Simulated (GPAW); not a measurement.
Write an ASE script for GPAW 26.7.0 that does the following.

```
Task                      : band structure
Functional                : PBEsol
Potentials or basis       : PAW data sets generated in the run's folder for this functional
Cutoff                    : 600 eV
Basis                     : pw
k mesh                    : 11 × 11 × 4
Occupations               : fermi-dirac, width 0.05 eV
Spin                      : spin-orbit coupling, no magnetisation
Maxiter                   : 150
Band path                 : GMKGALHA,LM,KH
Band points               : 100
spin axis theta (degrees) : 54.7
spin axis phi (degrees)   : 45
Soc after scf             : second variation
```

PdPtAu:

```xyz
3
Lattice="2.8495 0.0000 0.0000 -1.4248 2.4678 0.0000 0.0000 0.0000 6.9864" Properties=species:S:1:pos:R:3 pbc="T T T"
Au    0.0000    1.6452    0.0206
Pt    1.4248    0.8226    4.6047
Pd    0.0000    0.0000    2.3611
```

The cell comes from a database or a generator and needn't be the stable form of this composition.

One way to write it, as run:

run.py

```python
import numpy as np
from ase import Atoms
from ase.dft.bandgap import bandgap
from ase.io import write
from ase.units import GPa
from gpaw import GPAW, PW, setup_paths
from gpaw.spinorbit import soc_eigenstates

setup_paths.insert(0, '.')

atoms = Atoms(['Au', 'Pt', 'Pd'],
              cell=[[2.8495180203, 0.0, 0.0],
                    [-1.4247590102, 2.4677549941, 0.0],
                    [0.0, 0.0, 6.986381]],
              scaled_positions=[[0.3333333333, 0.6666666667, 0.002954],
                                [0.6666666667, 0.3333333333, 0.659091],
                                [0.0, 0.0, 0.337955]],
              pbc=True)

calc = GPAW(mode=PW(600),
            xc='PBEsol',
            kpts={'size': (11, 11, 4), 'gamma': True},
            occupations={'name': 'fermi-dirac', 'width': 0.05},
            nbands=39,
            convergence={'density': 1e-05, 'energy': 1e-05},
            maxiter=150,
            txt='gpaw.txt')
atoms.calc = calc
energy = atoms.get_potential_energy()
forces = atoms.get_forces()
stress = atoms.get_stress()
calc.write('gs.gpw')
write('result.traj', atoms)
print(f'Energy: {energy:.6f} eV')
print('Forces (eV/A):')
print(forces.round(4))
print('Stress (GPa):', (stress / GPa).round(3))
print('Fermi level:', round(calc.get_fermi_level(), 4), 'eV')
print(f'Gap: {bandgap(calc)[0]:.4f} eV, direct: {bandgap(calc, direct=True)[0]:.4f} eV')

path = atoms.cell.bandpath('GMKGALHA,LM,KH', npoints=100, eps=1e-4)
bs_calc = calc.fixed_density(kpts=path, symmetry='off', nbands=54,
                             convergence={'bands': 'CBM+6.0', 'eigenstates': 1e-6}, txt='bands.txt')
bs = bs_calc.band_structure()
bs.write('bs.json')
print(f'Gap on the path: {bandgap(bs_calc)[0]:.4f} eV')

soc = soc_eigenstates(bs_calc, theta=54.7, phi=45)
np.savetxt('soc_bands.dat', soc.eigenvalues(), fmt='%.4f')
mesh = soc_eigenstates('gs.gpw', theta=54.7, phi=45)
np.savetxt('soc_mesh.dat', mesh.eigenvalues(), fmt='%.4f')
print('Fermi level with spin-orbit coupling:', round(mesh.fermi_level, 4), 'eV')
```

Potentials or basis: PAW data sets generated in the run's folder for this functional, pw.

The run is started by

```sh
$ gpaw-setup -f PBEsol Au Pd Pt
$ OMP_NUM_THREADS=1 python run.py
```

Results of the run:

| Quantity | Value |
| --- | --- |
| Pressure | -9.3 GPa |
| Largest force | 0.061 eV/Å |
| Band gap along the path | none (metal or under the smearing width) |

Caveat: with these Cu and Au data sets, volumes or pressures lay over 1.5 % or 2 GPa off other programs in two to four cells of ten; spin-orbit coupling was added after a scalar SCF, so levels and gaps hold it while energy, forces, pressure and moments don't; this program's spin-orbit splittings come out too wide for heavy elements.

Wall time 3.7 min on 1 thread of Arm Neoverse V1, with other jobs on the host, peak memory 0.61 GiB.
